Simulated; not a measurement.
# Does relaxation matter for the field gradients of Cs₂CO₃?

Start: a COD entry.

Space group P2_1/c (No. 14); a = 6.1200, b = 10.2700, c = 8.1400 Å, β = 95.85°.

```
site  Wyckoff  site symmetry       x       y       z
 Cs1       4e              1  0.2480  0.4110  0.6830
 Cs5       4e              1  0.2400  0.7960  0.4990
   C       4e              1  0.2550  0.4270  0.1990
 O13       4e              1  0.1020  0.3780  0.2790
 O17       4e              1  0.2950  0.5510  0.2070
 O21       4e              1  0.3670  0.3520  0.1100
```

One atom of each set is listed.

Level of theory: DFT, PBE, plane waves and PAW, scalar-relativistic, 420 eV cutoff, Γ-centred 4×3×3 k-points, Fermi–Dirac smearing 0.02 eV.

The largest force at the start is 2.9 eV/Å. Relaxing the ions at fixed cell moves them by 1.032 Å at most (atom 19, O) and 0.562 Å rms.

```tsv
site	moved (Å)	first shell before	first shell after	V_zz before (10²¹ V/m²)	η before
Cs1	0.084	8 O at 2.88–3.68 Å; also 4 C at 3.47–3.95 Å, 3 Cs at 3.84–4.03 Å, 1 O at 4.17 Å	8 O at 3.09–3.31 Å	10.34	0.89
Cs5	0.194	1 O at 2.31 Å; also 1 O at 2.71 Å	7 O at 2.94–3.65 Å; also 3 C at 3.52–4.06 Å, 3 Cs at 3.93–4.09 Å	16.99	0.60
C	0.523	3 O at 1.30 Å	3 O at 1.30–1.31 Å	2.46	0.11
O13	0.335	1 C at 1.30 Å	1 C at 1.30 Å	-12.11	0.90
O17	1.032	1 C at 1.30 Å	1 C at 1.31 Å	11.38	0.92
O21	0.631	1 C at 1.30 Å	1 C at 1.30 Å	-12.56	0.82
```

(1) What are V_zz and η after the relaxation?

Answers

(1) 

```
site  V_zz after  η after  change of V_zz
 Cs1       10.92     0.28           +0.58
 Cs5        9.13     0.45           -7.86
   C        2.51     0.05           +0.05
 O13      -12.05     0.93           +0.06
 O17      -11.98     0.96               –
 O21      -12.15     0.87           +0.41
```

The largest change of V_zz along a kept axis is on Cs5, from 16.99 to 9.13. The whole tensor moves most on Cs1, by 12.17 along its most changed direction. In per cent, |V_zz| changes by -46 to +6 on Cs, +2 on C, -3 to 0 on O (all sites that start above 0.5, bar those whose gradient vanishes or changes sign or whose main axis turns by over 40°). On Cs5, Cs1 V_xx and V_yy change places (or their axes turn by over 50°), so the two values of η hide a larger change. On O17 the largest principal value lies along another axis in the second run, so the two V_zz can't be compared directly.

Without spin–orbit coupling (the program notes it for Cs) the gradients can shift by some per cent, and by up to a factor of two, as the program warns.

Of two timed runs behind this (inputs of 24 atoms), the shorter took 82 s of wall time and the longer 13 min, on one thread of Arm Neoverse V2. Launch command: `dft run input.yaml --threads 1 --pin off --max-ram 3072MiB --backend cpu --events-out ev --progress --plain --runs-dir out`. The hosts were shared, and the program was a development build.
